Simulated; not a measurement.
**A point defect in WSe₂**

All numbers below come from an electronic-structure code, DFT PBE+D3(BJ), scalar-relativistic, plane waves, PAW. (420 eV cutoff, 3×3×2 k-mesh, shifted by half a step, Gaussian smearing of 0.01 eV, collinear spin in charge 0 alone)

Host crystal, relaxed:

```yaml
crystal:
  lattice:
    - [3.27904, 0.00000, 0.00000]
    - [-1.63952, 2.83973, 0.00000]
    - [0.00000, 0.00000, 12.79283]
  atoms:
    - { symbol: W, position: [0.66667, 0.33333, 0.25002] }
    - { symbol: W, position: [0.33333, 0.66667, 0.74998] }
    - { symbol: Se, position: [0.33333, 0.66667, 0.38168] }
    - { symbol: Se, position: [0.66667, 0.33333, 0.88164] }
    - { symbol: Se, position: [0.33333, 0.66667, 0.11836] }
    - { symbol: Se, position: [0.66667, 0.33333, 0.61832] }
```

Supercell of 24 atoms, rows in host cell vectors: 0 -2 0; -2 0 0; 0 0 -1. Atoms relax at the host's cell from a start displaced at random by 0.05 Å near the defect, so other minima may exist. The cell is small, so energies carry finite-size errors of tenths of an eV. The host's Kohn–Sham gap is 0.87 eV. Atoms are taken from and returned to the elements' standard states. Charged cells are corrected for image charges with the computed static dielectric tensor (mean 13.2) and aligned with the host's potential at far atoms (alignment terms reach 0.26 eV; the program doubts the alignment in some charges, where it is up to 0.26 eV). No band-filling term is added, and the Fermi level counts from the host's valence band top.

Spin-orbit coupling is left out, which matters for the bands and energies of heavy elements.

The defect is a foreign atom on a W site at (0.667, 0.333, 0.250) of the host cell.

```tsv
charge	E_f at the valence band top (eV)	over the neutral state (eV)	moment (μB)	largest move (Å)	atoms near the site
+1	-0.41	0.37	0.00	0.07	4 Se at 2.56 Å, 2 Se at 2.58 Å
0	-0.79	0.00	0.33	0.04	6 Se at 2.56 Å
-1	-0.77	0.02	0.00	0.03	6 Se at 2.56 Å
```

Among the charges computed the stable one is 0 at the valence band top, changing to -1 at 0.02 eV. In charge +1 the extra carrier would gain by moving to a band edge of the host, so it isn't bound in the gap. In charge +1, 0 the cell has partly filled bands: a level of the defect may be part filled, the carrier may sit in the host's bands, or levels may cross between the k points, so transitions that involve it are doubtful. Without the alignment that the program doubts, the level (0/-1) would lie at -0.06 eV, outside the gap, so these runs don't decide whether the defect changes charge there. Fractional moments come from partly filled bands of the small cell.

(1) Which element is it? Judge by the nearest distance in charge 0 and covalent radii.
A. Sr
B. Cs
C. Nb
D. H
E. Ca

## Answers

(1) C. The nearest neighbour is Se at 2.56 Å, and the summed covalent radii with Se are 2.96 Å for Ca, 3.64 Å for Cs, 1.51 Å for H, 2.84 Å for Nb, 3.15 Å for Sr, so Nb fits best. Bonds can miss such sums by a tenth of an ångström or more.

Wall time of the runs with 24 atoms in the input, where recorded: PBE+D3(BJ) single point, 4.4 s on 4 threads of Intel Xeon 6975P-C (Granite Rapids); PBE+D3(BJ) relaxation (3 runs), 2.9 to 20 min each on 4 threads of Arm Neoverse V2. Launch command: `dft run input.yaml --threads 4 --pin off --max-ram 10240MiB --backend cpu --events-out ev --progress --plain --runs-dir out`. Each time covers all that its run computed. The machines were shared, and the program was a development build.
